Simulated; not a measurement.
**What moves the pressure of TlF?**

```yaml
crystal:
  lattice:
    - [-1.88550, 1.88550, 3.05750]
    - [1.88550, -1.88550, 3.05750]
    - [1.88550, 1.88550, -3.05750]
  atoms:
    - { symbol: Tl, position: [0.00000, 0.00000, 0.00000] }
    - { symbol: F, position: [0.50000, 0.50000, 0.00000] }
```

Atoms are numbered in the order listed.

The cell comes from COD entry 1542071, which wasn't checked; take it as a given geometry.

All numbers below come from an electronic-structure code, DFT, PBE, all-electron LAPW, scalar-relativistic.

Settings: a Γ-centred 10×10×10 k mesh, Fermi–Dirac smearing of 0.02 eV, basis error target 0.25 meV/atom, no spin polarisation.

Spin–orbit coupling is off unless a change turns it on.

In this reference run the pressure is 3.4 GPa (positive in compression). Each change below is made alone, on the same k mesh, with fractional coordinates held unless an atom is moved; x, y and z are the Cartesian axes.

**Question.** Order the changes by the shift of the pressure, most negative first.
A. functional lda
B. functional r2scan
C. no relativity
D. volume scaled by 1.02
E. functional pbesol
F. spin-orbit coupling on

**Answer.** A (-5.7 GPa), E (-3.1 GPa), B (-2.3 GPa), D (-0.8 GPa), F (-0.2 GPa), C (+0.7 GPa).

Time and hardware: 7 timed runs behind this (inputs of 2 atoms) needed 19 s to 2.7 min of wall time each (median 21 s), on one thread of Intel Xeon 6975P-C (Granite Rapids), where recorded. Some hosts were shared with other jobs. The program was a development build.
